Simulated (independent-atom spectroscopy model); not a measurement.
## AgF: photoelectron survey

Material: AgF, density 7.076 g/cm³ (from a cell in the Crystallography Open Database). Peak areas are calculated for a homogeneous solid (computed cross sections, dipole angular factors, TPP-2M paths, tabulated binding energies of the elements, no chemical shifts). The TPP-2M gap parameter is set to 0, which shortens the paths if the solid is an insulator. At this photon energy non-dipole terms are ignored and TPP-2M is extrapolated. Listed are full shells bound by more than 14 eV, with kinetic energy above 150 eV and area above 1 % of the strongest (a doublet is listed only if both partners pass the cuts on binding and kinetic energy, and then whole if its stronger partner passes 1 %); Auger lines and the 2s levels of N, O and F are left out, and shallow levels are bands in real solids.

Input settings:

```yaml
task: "xps"
elements: ["Ag", "F"]
counts: [1, 1]
density: 7.076   # g/cm^3
photon_energy: 5414.7   # eV
source_analyser_angle: 90   # deg
valence_electrons: 18
tpp_gap_parameter: 0.0   # eV
```

Conditions: photon energy 5414.7 eV, 90° between source and analyser.

```tsv
binding energy (eV)	assignment	relative intensity
58.3	Ag 4p3/2	4.9
63.7	Ag 4p1/2	2.7
97.0	Ag 4s	4.1
368.3	Ag 3d5/2	8.5
374.0	Ag 3d3/2	6.1
573.0	Ag 3p3/2	28.1
603.8	Ag 3p1/2	15.4
685.4	F 1s	7.4
719.0	Ag 3s	19.1
3351.0	Ag 2p3/2	100.0
3524.0	Ag 2p1/2	51.5
3806.0	Ag 2s	38.8
```

Q: How do the shares of the listed intensity compare with the atomic fractions?

A: Ag: 97.4 % of the intensity, 50.0 % of the atoms; F: 2.6 % of the intensity, 50.0 % of the atoms. Subshell cross sections and mean free paths differ from peak to peak.
